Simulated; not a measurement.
**NbRu: hydrostatic pressure series**

Computed with DFT r2SCAN, scalar-relativistic, plane waves, PAW. Run with 500 eV cutoff, 14×14×14 k-mesh, Gaussian smearing of 0.10 eV, no spin polarisation.

The relaxed crystal:

```yaml
crystal:
  lattice:
    - [3.15868, 0.00000, 0.00000]
    - [0.00000, 3.15868, 0.00000]
    - [0.00000, 0.00000, 3.15868]
  atoms:
    - { symbol: Nb, position: [0.00000, 0.00000, 0.00000] }
    - { symbol: Ru, position: [0.50000, 0.50000, 0.50000] }
```

Cell and atoms are relaxed at each pressure within the symmetry of the start, at zero temperature, so transitions that lower the symmetry aren't seen. The k-mesh given is that at zero pressure and may differ at others. a, b and c are the lengths of the cell vectors above.

Pressures computed: -3, 3, 8, 15, 30, 60 GPa.

Question: At which pressure does the cell have a = 3.057, b = 3.057 and c = 3.057 Å?

Answer: About 30 GPa, where V/V0 = 0.906.

Run times: 7 of the runs behind this (inputs of 2 atoms) needed 36 to 51 s of wall time each (median 38 s), on one thread of Arm Neoverse V1. Of these: r2SCAN cell relaxation, 50 s. The hosts were shared with other jobs. The program was a development build.
